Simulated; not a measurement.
Mo2C: the effect of Hubbard term

Mo2C:

```xyz
3
Lattice="3.0560 0.0000 0.0000 -1.5280 2.6466 0.0000 0.0000 0.0000 4.6390" Properties=species:S:1:pos:R:3 pbc="T T T"
Mo    1.5280    0.8822    3.4803
Mo    0.0000    1.7644    1.1587
C     0.0000    0.0000    2.3195
```

The cell comes from a database or a generator and needn't be the stable form of this composition.

Alike in all runs:

```yaml
Program: an electronic-structure code
Task: band structure
Functional: PBEsol
Potentials_or_basis: built-in PAW
Cutoff: "420 eV (not typed: the program's choice for these potentials)"
k_mesh: 10 × 10 × 6
Occupations: fermi-dirac, width 0.05 eV
Spin: no spin polarisation
Path: "[[\"G\", \"M\", \"K\", \"G\", \"A\", \"L\", \"H\", \"A\"], [\"L\", \"M\"], [\"K\", \"H\"]]"
Points_for_each_segment_of_the_path: 14
Hubbard_projectors: ortho-atomic (the default)
Double_counting: fll (the default)
```

Q: One run gave: pressure -1.4 GPa. Which Hubbard term did it use?
A. Mo d U = 5 eV
B. Mo d U = 8 eV
C. none
D. Mo d U = 4 eV
E. Mo d U = 2 eV

A: B.

| Hubbard term | pressure (GPa) |
| --- | --- |
| none | -5.8 |
| Mo d U = 1 eV | -5.9 |
| Mo d U = 2 eV | -5.9 |
| Mo d U = 3 eV | -5.9 |
| Mo d U = 4 eV | -5.8 |
| Mo d U = 5 eV | -5.7 |
| Mo d U = 6 eV | -5.4 |
| Mo d U = 8 eV | -1.4 |

Caveats: the PAW data sets come from PBE, with cores solved anew for the run's functional, which leaves a small shift of forces and pressure; U without spin polarisation on a metal has little footing (some runs); the U is typed as a test and isn't derived for this compound (some runs).

Wall time of the runs with 3 atoms in the input: PBEsol band structure, 5.8 s; PBEsol+U band structure (7 runs), 7 to 9.7 s each. They ran on 2 threads of AMD EPYC (Zen 3). Launch command: `dft run input.yaml --threads 2 --pin off --max-ram 5632MiB --backend cpu --events-out ev --progress --plain --runs-dir out`. The times give a sense of scale, and aren't a controlled comparison. The hosts were shared with other jobs. The program was a development build.
